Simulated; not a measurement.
Geometry optimisation: input, command and trajectory.

```yaml
crystal:
  lattice:
    - [7.0489639785, 0.0, 0.0]
    - [-3.5244819892, 6.1045818758, 0.0]
    - [0.0, 0.0, 6.9923898754]
  atoms:
    - { symbol: Ti, position: [0.0, 0.0, 0.0] }
    - { symbol: Ti, position: [0.0, 0.5, 0.0] }
    - { symbol: Ti, position: [0.5, 0.0, 0.0] }
    - { symbol: Ti, position: [0.5, 0.5, 0.0] }
    - { symbol: Se, position: [0.1699311112, 0.3398622224, 0.2229182206] }
    - { symbol: Se, position: [0.1699311112, 0.8300688888, 0.2229182206] }
    - { symbol: Se, position: [0.6666666667, 0.3333333333, 0.2216607146] }
    - { symbol: Se, position: [0.6601377776, 0.8300688888, 0.2229182206] }
    - { symbol: Se, position: [0.3398622224, 0.1699311112, 0.7770817794] }
    - { symbol: Se, position: [0.3333333333, 0.6666666667, 0.7783392854] }
    - { symbol: Se, position: [0.8300688888, 0.1699311112, 0.7770817794] }
    - { symbol: Se, position: [0.8300688888, 0.6601377776, 0.7770817794] }
    - { symbol: Ca, position: [0.0, 0.0, 0.5] }
basis:
  ecutwfc: 420
kpoints:
  mp_grid: { grid: [6, 6, 4] }
hamiltonian:
  xc: pbe
  dispersion: d3bj
scf:
  occupations: { method: gaussian, width: 0.1 }
output:
  forces: true
  stress: true
  eigenvalues: true
relax:
  adjacent_minimum: "off"
  f_tol: 0.025
  max_steps: 70
  cell: { stress_tol: 0.12 }
```

```bash
dft run input.yaml --threads 2 --pin off --max-ram 5120MiB --backend cpu --events-out ev --progress --plain --runs-dir out
```

Theory: DFT PBE+D3(BJ), scalar-relativistic, plane waves, PAW.

Of 4 frames 4 are shown, positions in Å and forces in eV/Å; the SCF threshold varies from step to step. Steps run on the plane waves of an earlier cell, with a Pulay correction in the pressure. The basis is chosen afresh for the last frame, the zero of the energies, and can be on the way; energy and pressure step there, also at an unchanged geometry. The mark taken_back stands on steps that the optimiser undid.

```xyz
13
Lattice="7.0490 0.0000 0.0000 -3.5245 6.1046 0.0000 0.0000 0.0000 6.9924" Properties=species:S:1:pos:R:3:forces:R:3 pbc="T T T" step=1 free_energy_over_end_meV_per_atom=0.07 pressure_GPa=0.01
Ti    0.0000    0.0000    0.0000    0.0000    0.0000    0.0000
Ti   -1.7622    3.0523    0.0000    0.0000    0.0000    0.0000
Ti    3.5245    0.0000    0.0000    0.0000    0.0000    0.0000
Ti    1.7622    3.0523    0.0000    0.0000    0.0000    0.0000
Se    0.0000    2.0747    1.5587    0.0000   -0.0080   -0.0350
Se   -1.7277    5.0672    1.5587   -0.0070    0.0040   -0.0350
Se    3.5245    2.0349    1.5499    0.0000    0.0000   -0.0090
Se    1.7277    5.0672    1.5587    0.0070    0.0040   -0.0350
Se    1.7968    1.0374    5.4337   -0.0070   -0.0040    0.0350
Se    0.0000    4.0697    5.4425    0.0000    0.0000    0.0090
Se    5.2522    1.0374    5.4337    0.0070   -0.0040    0.0350
Se    3.5245    4.0299    5.4337    0.0000    0.0080    0.0350
Ca    0.0000    0.0000    3.4962    0.0000    0.0000    0.0000
13
Lattice="7.0754 0.0000 0.0000 -3.5377 6.1275 0.0000 0.0000 0.0000 6.9767" Properties=species:S:1:pos:R:3:forces:R:3 pbc="T T T" step=2 free_energy_over_end_meV_per_atom=0.17 pressure_GPa=-0.01 taken_back
Ti    0.0000    0.0000    0.0000    0.0000    0.0000    0.0000
Ti   -1.7688    3.0637    0.0000    0.0000    0.0000    0.0000
Ti    3.5377    0.0000    0.0000    0.0000    0.0000    0.0000
Ti    1.7688    3.0637    0.0000    0.0000    0.0000    0.0000
Se    0.0000    2.0792    1.5458    0.0000    0.0050    0.0590
Se   -1.7371    5.0879    1.5458    0.0040   -0.0020    0.0590
Se    3.5377    2.0425    1.5407    0.0000    0.0000    0.0360
Se    1.7371    5.0879    1.5458   -0.0040   -0.0020    0.0590
Se    1.8006    1.0396    5.4309    0.0040    0.0020   -0.0590
Se    0.0000    4.0850    5.4360    0.0000    0.0000   -0.0360
Se    5.2748    1.0396    5.4309   -0.0040    0.0020   -0.0590
Se    3.5377    4.0483    5.4309    0.0000   -0.0050   -0.0590
Ca    0.0000    0.0000    3.4884    0.0000    0.0000    0.0000
13
Lattice="7.0602 0.0000 0.0000 -3.5301 6.1143 0.0000 0.0000 0.0000 6.9825" Properties=species:S:1:pos:R:3:forces:R:3 pbc="T T T" step=3 free_energy_over_end_meV_per_atom=0.00 pressure_GPa=0.00
Ti    0.0000    0.0000    0.0000    0.0000    0.0000    0.0000
Ti   -1.7650    3.0571    0.0000    0.0000    0.0000    0.0000
Ti    3.5301    0.0000    0.0000    0.0000    0.0000    0.0000
Ti    1.7650    3.0571    0.0000    0.0000    0.0000    0.0000
Se    0.0000    2.0766    1.5534    0.0000    0.0010    0.0000
Se   -1.7317    5.0760    1.5534    0.0010    0.0000    0.0000
Se    3.5301    2.0381    1.5469    0.0000    0.0000    0.0020
Se    1.7317    5.0760    1.5534   -0.0010    0.0000    0.0000
Se    1.7984    1.0383    5.4291    0.0010    0.0000    0.0000
Se    0.0000    4.0762    5.4356    0.0000    0.0000   -0.0020
Se    5.2618    1.0383    5.4291   -0.0010    0.0000    0.0000
Se    3.5301    4.0377    5.4291    0.0000   -0.0010    0.0000
Ca    0.0000    0.0000    3.4913    0.0000    0.0000    0.0000
13
Lattice="7.0602 0.0000 0.0000 -3.5301 6.1143 0.0000 0.0000 0.0000 6.9825" Properties=species:S:1:pos:R:3:forces:R:3 pbc="T T T" step=4 free_energy_over_end_meV_per_atom=0.00 pressure_GPa=0.00
Ti    0.0000    0.0000    0.0000    0.0000    0.0000    0.0000
Ti   -1.7650    3.0571    0.0000    0.0000    0.0000    0.0000
Ti    3.5301    0.0000    0.0000    0.0000    0.0000    0.0000
Ti    1.7650    3.0571    0.0000    0.0000    0.0000    0.0000
Se    0.0000    2.0766    1.5534    0.0000    0.0010    0.0000
Se   -1.7317    5.0760    1.5534    0.0010    0.0000    0.0000
Se    3.5301    2.0381    1.5469    0.0000    0.0000    0.0020
Se    1.7317    5.0760    1.5534   -0.0010    0.0000    0.0000
Se    1.7984    1.0383    5.4291    0.0010    0.0000    0.0000
Se    0.0000    4.0762    5.4356    0.0000    0.0000   -0.0020
Se    5.2618    1.0383    5.4291   -0.0010    0.0000    0.0000
Se    3.5301    4.0377    5.4291    0.0000   -0.0010    0.0000
Ca    0.0000    0.0000    3.4913    0.0000    0.0000    0.0000
```

The run took 84 s on 2 threads of Intel(R) Xeon(R) Platinum 8259CL CPU @ 2.50GHz (Skylake/Cascade Lake), with other jobs on the host, peak memory 1.2 GiB.